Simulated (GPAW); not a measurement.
Input of a GPAW 26.7.0 run:

The input run.py:

```python
from ase.dft.bandgap import bandgap
from ase.io import read, write
from ase.units import GPa
from gpaw import GPAW, PW

atoms = read('POSCAR')

calc = GPAW(mode=PW(600),
            xc='PBE',
            kpts={'size': (11, 11, 11), 'gamma': True},
            occupations={'name': 'methfessel-paxton', 'order': 0, 'width': 0.022},
            nbands=34,
            convergence={'density': 1e-05, 'energy': 1e-05},
            maxiter=150,
            txt='gpaw.txt')
atoms.calc = calc
energy = atoms.get_potential_energy()
forces = atoms.get_forces()
stress = atoms.get_stress()
calc.write('gs.gpw')
write('result.traj', atoms)
print(f'Energy: {energy:.6f} eV')
print('Forces (eV/A):')
print(forces.round(4))
print('Stress (GPa):', (stress / GPa).round(3))
print('Fermi level:', round(calc.get_fermi_level(), 4), 'eV')
print(f'Gap: {bandgap(calc)[0]:.4f} eV, direct: {bandgap(calc, direct=True)[0]:.4f} eV')
```

Contents of POSCAR:

```
TaP
1.0
   -1.6624996000      1.6624996000      5.7006965200
    1.6624996000     -1.6624996000      5.7006965200
    1.6624996000      1.6624996000     -5.7006965200
Ta P
2 2
Direct
    0.7495844200      0.7495844200      0.0000000000
    0.4995844200      0.9995844200      0.5000000000
    0.1664175700      0.1664175700      0.0000000000
    0.9164175700      0.4164175700      0.5000000000
```

Potentials or basis: GPAW PAW data sets (gpaw-data 1.2.1), pw.

Command:

```console
$ OMP_NUM_THREADS=1 python run.py
```

Estimate the pressure.

2.3 GPa.

Predict the band gap on the k mesh.

none (metal or under the smearing width).

Stress tensor (GPa, compression positive):
```
2.59 0.00 0.00
0.00 2.59 0.00
0.00 0.00 1.83
```

Caveat: the program warned that so skewed a cell can give wrong results. Spin-orbit coupling is left out, which matters for the levels of Ta.

Time and hardware: the PBE single point behind this (4 atoms in its input) took 20 min (wall time) on one thread of Arm Neoverse N1. The host was shared, so the time is rough.
